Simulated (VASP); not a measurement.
Te2Pd: relaxation of cell and atoms with PBEsol+D3(BJ)

Crystal: Te2Pd.

```xyz
3
Lattice="3.9920 0.0000 0.0000 -1.9960 3.4572 0.0000 0.0000 0.0000 4.9573" Properties=species:S:1:pos:R:3 pbc="T T T"
Te    0.0000    2.3048    1.3537
Te    1.9960    1.1524    3.6035
Pd    0.0000    0.0000    0.0000
```

```yaml
Program: VASP 6.6.1
Task: relaxation of cell and atoms
Functional: PBEsol
Dispersion: D3(BJ)
Potentials_or_basis: VASP PAW PBE potentials, release 64 (Te, Pd)
Cutoff: 520 eV
k_mesh: 6 × 6 × 4
Occupations: gaussian, width 0.1 eV
Spin: no spin polarisation
Further_INCAR_settings: ALGO = Normal; EDIFF = 1e-07; IBRION = 2; EDIFFG = -0.002; NSW = 80; ISIF = 3
```

```json
{
  "Pressure after relaxing": "0.0 GPa",
  "Band gap on the k mesh": "none (metal or under the smearing width)",
  "Dispersion energy per atom": "-0.533 eV"
}
```

Final structure:
```cif
data_structure
_symmetry_space_group_name_H-M 'P 1'
_symmetry_Int_Tables_number 1
_cell_length_a 3.9920
_cell_length_b 3.9920
_cell_length_c 4.9573
_cell_angle_alpha 90.000
_cell_angle_beta 90.000
_cell_angle_gamma 120.000
_cell_volume 68.42
loop_
_atom_site_label
_atom_site_type_symbol
_atom_site_fract_x
_atom_site_fract_y
_atom_site_fract_z
_atom_site_occupancy
Te1 Te 0.33333 0.66667 0.27308 1
Te2 Te 0.66667 0.33333 0.72692 1
Pd1 Pd 0.00000 0.00000 0.00000 1
```

Levels at points of the mesh, in eV from the Fermi level:
```
           k point  band 8  band 9  band 10  band 11  band 12  band 13  band 14  band 15
(0.00, 0.00, 0.00)   -2.46   -0.08    -0.08     0.48     0.48     1.93     2.93     5.37
(0.50, 0.00, 0.00)   -3.31   -3.21    -2.88    -2.42    -0.06     2.65     3.87     5.98
(0.00, 0.00, 0.50)   -1.98   -1.17    -1.17    -0.79     2.06     2.06     4.65     5.36
(0.50, 0.00, 0.50)   -3.27   -2.98    -1.84    -0.35    -0.12     1.49     4.79     5.58
```

It took 26 s on 1 thread of Intel(R) Xeon(R) Platinum 8375C CPU @ 2.90GHz (Ice Lake), on a shared host, peak memory 0.2 GiB.

Caveat: the relaxation stopped at its first step, so nothing moved; the PAW data sets were made with another functional, which shifts forces and pressure a little; pairwise dispersion overbinds metals, which lowers pressure and volume. The run has no spin-orbit coupling, so splittings on Te are missing.
